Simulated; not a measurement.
TaMoW: equation of state with PBEsol

The system is TaMoW.

```xyz
3
Lattice="0.0000 2.2861 6.7469 1.6019 0.0000 6.7469 1.6019 2.2861 0.0000" Properties=species:S:1:pos:R:3 pbc="T T T"
W     1.6019    2.2861    4.5351
Ta    1.6019    2.2861    8.9910
Mo    1.6019    2.2861   13.4613
```

The cell comes from a database or a generator and needn't be the stable form of this composition.

```yaml
Program: an electronic-structure code
Task: equation of state
Functional: PBEsol
Potentials_or_basis: all-electron LAPW, scalar-relativistic
Basis_error_allowed: 0.001 eV/atom
k_mesh: 10 × 10 × 10
Occupations: fermi-dirac, width 0.05 eV
Spin: no spin polarisation
```

```json
{"Equilibrium volume": "16.10 Å³/atom", "Bulk modulus at fixed shape and positions": "271 GPa", "Pressure derivative of the bulk modulus": "4.1"}
```

Energy against volume, from the lowest point:
| volume (Å³/atom) | energy (meV/atom) |
| --- | --- |
| 15.484 | 20.88 |
| 15.813 | 4.21 |
| 16.143 | 0.00 |
| 16.472 | 7.02 |
| 16.801 | 24.15 |
| 17.131 | 50.40 |
| 17.460 | 84.83 |

All runs of the series together: 22 min on 2 threads of Arm Neoverse V2 (shared host).

Caveat: the cell was scaled at fixed shape and fractional positions, which overstates the stiffness of a crystal with free parameters, most of all of layers and chains. The run has no spin-orbit coupling, so splittings on Ta, W are missing.
